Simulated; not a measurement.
## NaGdSe2: the effect of functional

The system is NaGdSe2.

```
CELL_PARAMETERS angstrom
2.11280 1.21982 7.00331
-2.11280 1.21982 7.00331
0.00000 -2.43965 7.00331
ATOMIC_POSITIONS crystal
Gd 0.00000 0.00000 0.00000
Se 0.25547 0.25547 0.25547
Se 0.74453 0.74453 0.74453
Na 0.50000 0.50000 0.50000
```

The cell comes from a database or a generator and needn't be the stable form of this composition.

The cell isn't the ideal one: volume scaled by 1.04.

Alike in all runs:

* Program: an electronic-structure code
* Task: single point
* Potentials or basis: built-in PAW
* k mesh: 8 × 8 × 8
* Occupations: fermi-dirac, width 0.05 eV
* Spin: collinear spin, ferromagnetic start
* Starting moments: [7.0, 0.0, 0.0, 0.0] μB

One run gave: gap on the mesh 1.19 eV; pressure -3.2 GPa; largest force 0.39 eV/Å. Which functional did it use?
A. LDA
B. r2SCAN
C. PBEsol

C.

```csv
functional,cutoff,gap on the mesh (eV),pressure (GPa),largest force (eV/Å)
LDA,420 eV (not typed: the program's choice for these potentials),1.06,-4.9,0.47
PBEsol,420 eV (not typed: the program's choice for these potentials),1.19,-3.2,0.39
r2SCAN,500 eV (not typed: the program's choice for these potentials),1.99,-1.9,0.22
```

Caveats: spin-orbit coupling is left out, which moves the levels of the heavy elements; a cell with one magnetic atom can't hold antiferromagnetic order, which such compounds often take; without U or exact exchange the f levels are misplaced, which can shift volumes; the PAW data sets come from PBE, with cores solved anew for the run's functional, which leaves a small shift of forces and pressure; the magnetic or orbital state may not be the lowest (some runs).

A k mesh can miss the band edges.

Wall times with 4 atoms in the input: PBEsol single point, 39 s; LDA single point, 44 s; r2SCAN single point, 92 s. They ran on 2 threads of Intel Xeon at 2.5 GHz (Skylake/Cascade Lake). Launch command: `dft run input.yaml --threads 2 --pin off --max-ram 5632MiB --backend cpu --events-out ev --progress --plain --runs-dir out`. This isn't a like-for-like benchmark. The hosts were shared, and the program was a development build.
